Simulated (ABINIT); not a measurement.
The system is TlBi2.

```
CELL_PARAMETERS angstrom
5.70866 0.00000 0.00000
-2.85433 4.94385 0.00000
0.00000 0.00000 3.39376
ATOMIC_POSITIONS crystal
Bi 0.33333 0.66667 0.50000
Bi 0.66667 0.33333 0.50000
Tl 0.00000 0.00000 0.00000
```

The cell is a database's computed one.

Base run:

| Property | Result |
| --- | --- |
| Program | ABINIT 10.8.3 (patched build) |
| Functional | r2SCAN |
| Potentials or basis | PseudoDojo NC SR PBE v0.4.1 standard |
| Cutoff | 1088 eV |
| k mesh | 5 × 5 × 6 |
| Occupations | fermi-dirac, width 0.05 eV |
| Spin | no spin polarisation |

Its results: band gap on the k mesh none (metal or under the smearing width); pressure -0.8 GPa.

Problem. The run is repeated on the same cell with these changes: potentials or basis from PseudoDojo NC SR PBE v0.4.1 standard to JTH PAW PBE v2.0; cutoff from 1088 eV to 707 eV. What comes out?

Solution. Band gap on the k mesh none (metal or under the smearing width); pressure -0.4 GPa.

Caveats: spin-orbit coupling is left out, which moves the levels of the heavy elements; a meta-GGA on potentials with a model core is unreliable (some runs); the potentials were made for another functional, which shifts forces and pressure (some runs); the PAW data sets were made with another functional, which shifts forces and pressure a little (some runs).

Timing: of two timed runs behind this (r2SCAN single point; inputs of 3 atoms), the shorter took 59 s of wall time and the longer 4.3 min, on 4 MPI ranks of Intel Xeon 6975P-C (Granite Rapids). Launch command: `mpirun --bind-to none -np 4 abinit run.abi > log 2>&1`. The hosts were shared with other jobs.
